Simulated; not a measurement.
**SiF₄: F vacancy**

Theory: DFT PBE, scalar-relativistic, plane waves, PAW. Settings: 420 eV cutoff, 2×2×2 k-mesh, shifted by half a step, Gaussian smearing of 0.01 eV, collinear spin in charge 0 alone.

Host crystal, relaxed:

```yaml
crystal:
  lattice:
    - [-2.89421, 2.89421, 2.89421]
    - [2.89421, -2.89421, 2.89421]
    - [2.89421, 2.89421, -2.89421]
  atoms:
    - { symbol: Si, position: [0.00000, 0.00000, 0.00000] }
    - { symbol: F, position: [0.00000, 0.68540, 0.00000] }
    - { symbol: F, position: [0.31460, 0.31460, 0.31460] }
    - { symbol: F, position: [0.00000, 0.00000, 0.68540] }
    - { symbol: F, position: [0.68540, 0.00000, 0.00000] }
```

Supercell of 40 atoms, rows in host cell vectors: 0 0 -2; 0 -2 0; -2 0 0. Atoms relax at the host's cell, keeping the symmetry that the supercell leaves at the site. The cell is small, so energies carry finite-size errors of tenths of an eV. The host's Kohn–Sham gap is 7.82 eV. Atoms are taken from and returned to the elements' standard states. Charged cells are corrected for image charges with the computed static dielectric tensor (mean 2.0) and aligned with the host's potential at far atoms (alignment terms reach 0.44 eV; the program doubts the alignment in some charges, where it is up to 0.44 eV). No band-filling term is added, and the Fermi level counts from the host's valence band top.

Defect: F vacancy set at (0.000, 0.685, 0.000) of the host cell. In charge +1 some atom moved by up to 1.4 Å, so the relaxed defect can differ in kind from the start. Before relaxation its nearest neighbours are 1 Si at 1.58 Å.

```tsv
charge	E_f at the valence band top (eV)	over the neutral state (eV)	moment (μB)	largest move (Å)	atoms near the site
+1	1.62	-4.21	0.00	1.44	none within 3 Å
0	5.83	0.00	1.00	0.10	1 Si at 1.63 Å, 3 F at 2.67 Å
```

Among the charges computed the stable one is +1 at the valence band top, changing to 0 at 4.21 eV.

Time and hardware: 5 of the runs behind this (inputs of 2 to 40 atoms) needed 1.4 s to 1.7 min of wall time each (median 7.3 s), on 1 to 4 threads of Intel Xeon Platinum 8488C (Sapphire Rapids), where recorded. Of these: PBE single point (40 atoms), 7.3 s on 4 threads; PBE relaxation (2 runs, 39 atoms), 74 s to 1.7 min each on 4 threads. Launch command of the longest: `dft run input.yaml --threads 4 --pin off --max-ram 6144MiB --backend cpu --events-out ev --progress --plain --runs-dir out`. The times give a sense of scale, and aren't a controlled comparison. Some machines were shared, and the program was a development build.
